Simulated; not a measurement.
Sr: the effect of target pressure

Sr:

```xyz
1
Lattice="0.0000 3.0423 3.0423 3.0423 0.0000 3.0423 3.0423 3.0423 0.0000" Properties=species:S:1:pos:R:3 pbc="T T T"
Sr    0.0000    0.0000    0.0000
```

Alike in all runs:

- Program: an electronic-structure code
- Task: relaxation of cell and atoms
- Functional: PBEsol
- Potentials or basis: built-in PAW
- Cutoff: 420 eV (not typed: the program's choice for these potentials)
- k mesh: 8 × 8 × 8
- Occupations: fermi-dirac, width 0.05 eV
- Spin: no spin polarisation

Each run relaxes the cell or the atoms first.

```tsv
target pressure	relaxed volume (Å³/atom)
0 GPa	51.86
2 GPa	45.61
5 GPa	?
10 GPa	33.99
20 GPa	27.43
30 GPa	23.40
```

Problem. What does the run with target pressure 5 GPa give?

Solution. Relaxed volume 40.05 Å³/atom.

Worked out: A parabola through the other rows of the relaxed volume, of slope -1.55 Å³/atom per GPa there, gives 41.90 Å³/atom, against the run's 40.05.

Caveats: the plane-wave basis is chosen anew once the cell has moved, so the energies of steps on either side of that aren't comparable; the PAW data sets come from PBE, with cores solved anew for the run's functional, which leaves a small shift of forces and pressure; the volume moved by over 15 % (some runs).

Time and hardware: 6 timed runs behind this (PBEsol cell relaxation) took 1.7 to 2.9 s of wall time each (median 1.8 s), on 2 threads of Intel Xeon 6975P-C (Granite Rapids). Launch command: `dft run input.yaml --threads 2 --pin off --max-ram 5632MiB --backend cpu --events-out ev --progress --plain --runs-dir out`. The hosts were shared with other jobs. The program was a development build.
